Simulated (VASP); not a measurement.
Write the native input for VASP 6.6.1 that does the following.

* Task: single point
* Functional: LDA
* Potentials or basis: VASP PAW LDA potentials, release 64 (Y_sv, C)
* Cutoff: 520 eV
* k mesh: 9 × 9 × 9
* Occupations: gaussian, width 0.1 eV
* Spin: no spin polarisation
* Further INCAR settings: ALGO = Normal; EDIFF = 1e-06

The structure of Y2C lies in POSCAR:

```
Y2C
6.3432
    0.285725658973      0.164963786117      0.944003026863
   -0.285725658973      0.164963786117      0.944003026863
    0.000000000000     -0.329927572251      0.944003026863
Y C
2 1
Direct
    0.7420700000      0.7420700000      0.7420700000
    0.2579300000      0.2579300000      0.2579300000
    0.0000000000      0.0000000000      0.0000000000
```

These files were run (other wordings do the same):

INCAR

```
PREC = Accurate
ENCUT = 520
EDIFF = 1E-6
ISMEAR = 0
SIGMA = 0.1
LREAL = False
LASPH = True
NELM = 60
ALGO = Normal
ISIF = 2
LWAVE = False
LCHARG = False
GGA = CA
```

KPOINTS

```
regular mesh
0
Gamma
  9 9 9
```

Potentials or basis: VASP PAW LDA potentials, release 64 (Y_sv, C).

Command:

```bash
$ cat potpaw_LDA.64/Y_sv/POTCAR potpaw_LDA.64/C/POTCAR > POTCAR
$ mpirun -np 1 vasp_std > vasp.out
```

It gave:

```json
{
  "Pressure": "-5.2 GPa",
  "Largest force": "0.704 eV/Å",
  "Band gap on the k mesh": "none (metal or under the smearing width)"
}
```

It took 4.1 min on 1 thread of Intel(R) Xeon(R) Platinum 8259CL CPU @ 2.50GHz (Skylake/Cascade Lake), on a shared host, peak memory 0.33 GiB.
